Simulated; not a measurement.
**How much do the gradients of Na₄Al₃Si₃ClO₁₂ depend on the method?**

Cell: a Materials Project structure (computed, not necessarily an observed phase), taken as it stands.

Space group P-43n (No. 218); a = 8.8666 Å.

| site | Wyckoff | site symmetry | x | y | z |
| --- | --- | --- | --- | --- | --- |
| Na | 8e | .3. | 0.3220 | 0.3220 | 0.6780 |
| Al | 6d | -4.. | 0.5000 | 0.7500 | 0.0000 |
| Si | 6c | -4.. | 0.5000 | 0.0000 | 0.2500 |
| Cl | 2a | 23. | 0.5000 | 0.5000 | 0.5000 |
| O | 24i | 1 | 0.3612 | 0.0640 | 0.6490 |

One atom of each set is listed.

First run. The numbers come from a DFT calculation (PBE, plane waves and PAW, scalar-relativistic, 420 eV cutoff, Γ-centred 3×3×3 k-points, Fermi–Dirac smearing 0.02 eV).

```
site  V_zz (10²¹ V/m²)     η
  Na             0.067  0.00
  Al             -0.34  0.00
  Si              0.20  0.00
   O              6.04  0.30
```

Second run. The same atoms and settings, except that the functional is r2SCAN and the cutoff is 500 eV.

Q: Given the first result, estimate the second.

A: 

```csv
site,V_zz,η,change of V_zz
Na,0.021,0.00,-0.05
Al,-0.30,0.00,+0.04
Si,0.25,0.00,+0.05
O,5.87,0.27,-0.17
```

The largest change of V_zz is on O, from 6.04 to 5.87. In per cent, |V_zz| changes by -3 on O (all sites that start above 0.5). Sites without a gradient aren't listed.

For the first run: The largest force is 0.3 eV/Å, so the atoms aren't at the calculated equilibrium and relaxing them would move these values.
For the second run: With these PAW files V_zz is typically within 2 to 3 % of all-electron values, but misses above 10 % occur on Al.

Of two timed runs behind this (inputs of 46 atoms), the shorter took 1.8 min of wall time and the longer 3.2 min, on one thread of Arm Neoverse V1. Launch command: `dft run input.yaml --threads 1 --pin off --max-ram 2560MiB --backend cpu --events-out ev --progress --plain --runs-dir out`. The hosts were shared, and the program was a development build.
